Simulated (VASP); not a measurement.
A run of VASP 6.6.1 is set up as follows.

The input INCAR:

```
SYSTEM = BaC2
PREC = Accurate ; ENCUT = 520
EDIFF = 1E-7 ; ISMEAR = 0
SIGMA = 0.012 ; LREAL = .False.
LASPH = .True. ; NELM = 80
ALGO = Normal ; ISIF = 2
LWAVE = .False. ; LCHARG = .False.
GGA = PE
```

The input KPOINTS:

```
Automatic mesh
0
Gamma
  9 9 9
  0 0 0
```

Contents of POSCAR:

```
BaC2
1.0
   -2.2035210000      2.2035210000      3.6344930000
    2.2035210000     -2.2035210000      3.6344930000
    2.2035210000      2.2035210000     -3.6344930000
Ba C
1 2
Direct
    0.0000000000      0.0000000000      0.0000000000
    0.4129920000      0.4129920000      0.0000000000
    0.5870080000      0.5870080000      0.0000000000
```

Potentials or basis: VASP PAW PBE potentials, release 64 (Ba_sv, C).

Run with:

```console
$ cat potpaw_PBE.64/Ba_sv/POTCAR potpaw_PBE.64/C/POTCAR > POTCAR
$ mpirun -np 1 vasp_std > vasp.out
```

Problem. Predict the pressure.

Solution. 0.0 GPa.

Problem. Estimate the largest force.

Solution. 0.018 eV/Å.

Problem. Predict the band gap on the k mesh.

Solution. 1.66 eV, indirect (least direct gap 2.38 eV).

Forces on the atoms (eV/Å):
```
Ba   0.000  0.000  0.000
C    0.000  0.000  0.018
C    0.000  0.000 -0.018
```

Caveat: spin-orbit coupling is left out, which moves the levels of the heavy elements; an odd mesh through Γ misses points on the zone boundary, where band edges often lie.

Time and hardware: the PBE single point behind this (3 atoms in its input) took 29 s (wall time) on one MPI rank of Intel Xeon 6975P-C (Granite Rapids). The host was shared with other jobs.
